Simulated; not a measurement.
## CuO (Tenorite): equation of state with r2SCAN

Crystal: CuO (Tenorite).

```
Cu O
1.0
     2.34465   -1.71340    0.00000
     2.34465    1.71340    0.00000
    -0.86055    0.00000    5.05944
Cu O
2 2
Cartesian
  0.7420 -0.8457 2.5297
  1.1723 0.8457 0.0000
  1.6421 0.2841 3.8133
  2.0724 -0.2841 1.2836
```

```json
{
 "Program": "unnamed code",
 "Task": "equation of state",
 "Functional": "r2SCAN",
 "Potentials or basis": "all-electron LAPW, scalar-relativistic",
 "Basis error allowed": "0.002 eV/atom",
 "k mesh": "10 × 10 × 5",
 "Occupations": "fermi-dirac, width 0.05 eV",
 "Spin": "no spin polarisation"
}
```

```json
{
  "Equilibrium volume": "10.09 Å³/atom",
  "Bulk modulus at fixed shape and positions": "187 GPa",
  "Pressure derivative of the bulk modulus": "4.6"
}
```

Energy against volume, from the lowest point:
```tsv
volume (Å³/atom)	energy (meV/atom)
9.553	17.94
9.756	6.41
9.959	0.64
10.163	0.00
10.366	3.95
10.569	11.98
10.772	23.68
```

All runs of the series together: 14 min on 2 threads of AMD EPYC 7R43 64-Core Processor (Zen 3), on a shared host.

Caveat: the cell was scaled at fixed shape and fractional positions, which overstates the stiffness of a crystal with free parameters, most of all of layers and chains; the run has no spin polarisation.
